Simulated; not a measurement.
Al2HgS4: relaxation

Launch command:

```bash
dft run input.yaml --threads 2 --pin off --max-ram 2560MiB --backend cpu --events-out ev --progress --plain --runs-dir out
```

The input file (plane waves):

```yaml
crystal:
  lattice:
    - [0.0, 5.464964, 0.0]
    - [5.464964, 0.0, 0.0]
    - [2.732482, 2.732482, -5.108467]
  atoms:
    - { symbol: Al, position: [0.5, 0.5, 0.0] }
    - { symbol: Hg, position: [0.0, 0.0, 0.0] }
    - { symbol: Al, position: [0.75, 0.25, 0.5] }
    - { symbol: S, position: [0.397, 0.417, 0.726] }
    - { symbol: S, position: [0.583, 0.123, 0.274] }
    - { symbol: S, position: [0.877, 0.857, 0.726] }
    - { symbol: S, position: [0.143, 0.603, 0.274] }
  symmetry: { tolerance: 0.0003 }
kpoints:
  mp_grid: { grid: [4, 4, 4], shift: [0, 0, 0] }
magnetization:
  spin_polarized: false
scf:
  occupations: { method: fermi_dirac }
  lower_state_search: "off"
hamiltonian:
  pseudopotentials: { kind: paw }
  xc: pbe
basis:
  ecutwfc: 420
  fft_grid_basis: typed
relax:
  max_steps: 60
  cell: { p_target: 5.0 }
  f_tol: 0.03
output:
  forces: true
  stress: true
  eigenvalues: true
  bader: true
  populations: true
  elf: true
  write_potential: true
  volumetric_format: npy
  dos:
    e_range: [-12, 8]
    de: 0.05
    projected: { site_lists: { Al: [Al], Hg: [Hg], S: [S] } }
checkpoint:
  read: saved_state
```

Origin of the cell: a database entry, scaled a little.

The smearing width isn't typed, so it takes its default of 0.1 eV.

The saved state is a converged single point of the same cell.

Output (shortened):

```
Pseudopotentials: kind: paw
Pseudopotential: Al, paw, valence charge 3, recommended cutoff 420 eV (normal), Al.paw
Pseudopotential: Hg, paw, valence charge 20, recommended cutoff 420 eV (normal), Hg.paw
Pseudopotential: S, paw, valence charge 6, recommended cutoff 420 eV (normal), S.paw
Functional definition: PBE
  exchange = pbe_x(kappa = kappa, mu = beta*pi^2/3)
  correlation = pbe_c(beta = beta)
Crystal: 7 atoms, lattice volume = 152.569 Å³
Basis set: ecut = 420 eV, 2977 PW (Γ), exchange–correlation on 80×80×90 points (8 copies of the dense FFT grid, shifted against one another)
Bands: 32, of which v1, the nominal top of the filled ones, is band 25 counted from 1 (24 counted from 0)
Symmetry: 4 space group operations
[… 9 lines left out …]
Initial density: read from a saved state, or passed on in memory by an earlier SCF of this step, an earlier step, the calling program or the single point that the run made first
Functional: x = pbe(κ = 0.804, μ = 0.219515), c = pbe(β = 0.066725)
SCF iter   1: F=—  HF=-18502.334658 eV  Δρ=3.12e-4  dr2=4.34e-4
SCF iter   2: F=—  HF=-18502.334669 eV  Δρ=1.53e-4  dr2=8.67e-5
SCF iter   3: F=—  HF=-18502.334774 eV  Δρ=4.27e-5  dr2=3.88e-6
SCF iter   4: F=—  HF=-18502.334777 eV  Δρ=9.60e-6  dr2=1.76e-7
SCF iter   5: F=-18502.334777 eV  HF=-18502.334777 eV  Δρ=4.13e-6  dr2=3.01e-8
relax step   1: F+E_penalty+E_count = -18502.334777 eV  Δ(F+E_penalty+E_count) = +0.000e0 eV  max|allowed force component| = 5.423e-1 eV/Å  Δτ_max = 0.0000 Å  P = +1.811 GPa  Ω = 152.569 Å³ […]
relax step   2: F+E_penalty+E_count = -18502.220191 eV  Δ(F+E_penalty+E_count) = +1.146e-1 eV  max|allowed force component| = 1.748e-1 eV/Å  Δτ_max = 0.0657 Å  P = +4.752 GPa  Ω = 145.209 Å³ […]
relax step   3: F+E_penalty+E_count = -18502.284775 eV  Δ(F+E_penalty+E_count) = -6.458e-2 eV  max|allowed force component| = 5.110e-2 eV/Å  Δτ_max = 0.0324 Å  P = +4.770 GPa  Ω = 146.757 Å³ […]
relax step   4: F+E_penalty+E_count = -18502.292815 eV  Δ(F+E_penalty+E_count) = -8.040e-3 eV  max|allowed force component| = 2.222e-3 eV/Å  Δτ_max = 0.0126 Å  P = +5.018 GPa  Ω = 146.959 Å³ […]
relax step   5: F+E_penalty+E_count = -18502.292004 eV  Δ(F+E_penalty+E_count) = +8.111e-4 eV  max|allowed force component| = 2.222e-3 eV/Å  Δτ_max = 0.0000 Å  P = +5.015 GPa  Ω = 146.959 Å³  stress off target by 3.37e-2 GPa […]
SCF 5 converged in 6 iterations: F = -18502.292004 eV  dr2 = 2.75e-12
basis re-selected at this cell: Δ(F+E_penalty+E_count) = +8.111e-4 eV, ΔP = -0.004 GPa vs the last step (what re-selecting the basis moved, of the pressure what is left beyond the Pulay corre […]
SCF converged after 6 iterations
Free energy (F): -18502.292004 eV
Harris-Foulkes:  -18502.292004 eV  (|F-HF|=7.28e-12)
Internal energy: -18502.292001 eV  (E = F + TS)
E sigma→0 (E₀):  -18502.292002 eV
Entropy (-TS):   -0.000003 eV (-0.000 meV/atom)
Fermi energy:    7.032067 eV
--- Per-component energies (eV) ---
  E_band       = -520.692529
  E_kinetic    = 1082.809189
  E_local      = -4469.344636  (includes V_loc(G=0)·N_el)
  E_nonlocal   = 207.452874
  E_hartree    = 1899.188148
  E_xc         = -690.646918
  E_vxc        = -672.981572  (∫ρ·V_xc dr)
  E_paw        = -13280.202984  (= ΣΔE_a)
  E_vpaw       = -467.005693  (= ΣTr[D̂ρ^β])
  E_aug_tail   = 0.000943  (compensation charges beyond the density's cutoff)
  E_ewald      = -3251.548616
  E_smearing   = -0.000003  (= −TS)
  Σ components = -18502.292004   (vs F -18502.292004, Δ=0.00e0)
--- Forces (eV/Å), atoms counted from 1 ---
  atom   1  Al    -0.000000    -0.000000    -0.000000
  atom   2  Hg    -0.000000    -0.000000    -0.000000
  atom   3  Al    -0.000000    -0.000000    -0.000000
  atom   4  S     -0.001557    -0.002222    -0.001555
  atom   5  S     -0.002222     0.001557     0.001555
  atom   6  S      0.001557     0.002222    -0.001555
  atom   7  S      0.002222    -0.001557     0.001555
  max |Σ_I F_I| component: 1.82e-17 eV/Å
--- Stress (GPa, compression-positive) ---
        5.033736      -0.000013       0.000000
        0.000013       5.033736       0.000000
        0.000000       0.000000       4.976771
  P = ⅓ Tr σ = 5.0147 GPa (50.147 kbar)
--- Relaxed structure (4 steps of the walk, 4 accepted, 1 SCFs on fresh bases) ---
  F+E_penalty+E_count = -18502.292004 eV   max|allowed force component| = 2.222e-3 eV/Å   (the final SCF, on the basis selected at the relaxed cell)
  cell:  # Å, volume = 146.9595 Å³
    - [0.0, 5.406110, 0.0]
    - [5.406110, 0.0, 1.489e-18]
    - [2.703055, 2.703055, -5.028376]
  atoms:
    - { symbol: Al, position: [0.5, 0.5, 0.0] }
    - { symbol: Hg, position: [0.0, 0.0, 0.0] }
    - { symbol: Al, position: [0.75, 0.250000, 0.500000] }
    - { symbol: S, position: [0.407599, 0.420316, 0.717631] }
    - { symbol: S, position: [0.579684, 0.125230, 0.282369] }
    - { symbol: S, position: [0.874770, 0.862053, 0.717631] }
    - { symbol: S, position: [0.137947, 0.592401, 0.282369] }
--- Löwdin populations: 7 sites ---
  site symbol       q [e]
     0     Al      2.4387
     1     Hg     18.8244
     2     Al      2.4628
     3      S      6.4463
     4      S      6.4463
     5      S      6.4463
     6      S      6.4463
  spilling = 0.009778 (of n_electrons = 50.000000)
--- Bader charges: 7 sites ---
  site symbol  charge [e]  shift [e]
     0     Al      2.2736     0.0002
     1     Hg      0.5255     0.0043
     2     Al      2.2680     0.0002
     3      S     -1.2668     0.0012
     4      S     -1.2668     0.0012
     5      S     -1.2668     0.0012
     6      S     -1.2668     0.0012
  estimated error of the sums over rays = 4.5e-4 e
```

Before:

Space group I-4 (No. 82); the run's cell has a = 5.465 Å, b = 5.465 Å, c = 6.405 Å, α = 64.75°, β = 64.75°, γ = 90.00°. Shortest distances: Al–S 2.26 Å, Hg–S 2.51 Å, S–S 3.50 Å.

After:

Space group I-4 (No. 82); the run's cell has a = 5.406 Å, b = 5.406 Å, c = 6.316 Å, α = 64.66°, β = 64.66°, γ = 90.00°. Shortest distances: Al–S 2.24 Å, Hg–S 2.52 Å, S–S 3.43 Å.

| Quantity | Value |
| --- | --- |
| Enthalpy lowered by | 18.9 meV/atom |
| Volume change | -3.68 % |
| Final pressure | 5.01 GPa |
| Relaxation steps listed | 5 |
| Gap on the mesh | 2.32 eV |

Caveats: no spin-orbit coupling, though heavy elements are present; the relaxation held the start's symmetry, so the end may be a saddle point.

It ran for 53 s on 2 threads of Arm Neoverse V1, with other jobs on the host, peak memory 0.43 GiB, from a saved density.
